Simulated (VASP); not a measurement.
CuPt:

```xyz
2
Lattice="1.3623 0.7865 4.2445 -1.3623 0.7865 4.2445 0.0000 -1.5730 4.2445" Properties=species:S:1:pos:R:3 pbc="T T T"
Cu    0.0000    0.0000    0.0000
Pt    0.0000    0.0000    6.3667
```

The cell comes from a database or a generator and needn't be the stable form of this composition.

- Program: VASP 6.6.1
- Task: relaxation of cell and atoms
- Functional: PBE
- Potentials or basis: VASP PAW PBE potentials, release 64 (Cu, Pt)
- Cutoff: 600 eV
- k mesh: 10 × 10 × 10
- Occupations: fermi-dirac, width 0.02 eV
- Spin: no spin polarisation

At the start: pressure 5.6 GPa; volume 13.64 Å³/atom.

Question: Where does the relaxation end?

Answer: Over 5 steps the energy falls by 7.8 meV/atom and the volume is 14.02 Å³/atom (+2.8 %); space group R-3m (No. 166, to 0.05 Å).

Step by step:
```
step  energy change (eV)  largest force (eV/Å)  pressure (GPa)  volume (Å³)
   1              0.0000                0.0000            5.64        27.29
   2              0.0132                0.0000           -7.49        29.23
   3             -0.0140                0.0000           -0.25        28.08
   4             -0.0155                0.0000           -0.18        28.05
   5             -0.0156                0.0000           -0.02        28.04
```

Final structure:
```
Cu Pt
1.0
     1.36693    0.78920    4.33239
    -1.36693    0.78920    4.33239
     0.00000   -1.57840    4.33239
Cu Pt
1 1
Cartesian
  0.0000 0.0000 0.0000
  0.0000 0.0000 6.4986
```

The PBE cell relaxation behind this (2 atoms in its input) took 4.4 min on one MPI rank of Intel Xeon Platinum 8488C (Sapphire Rapids). Launch command: `mpirun -np 1 vasp_std > vasp.out`. The host was shared with other jobs, which can slow a run.
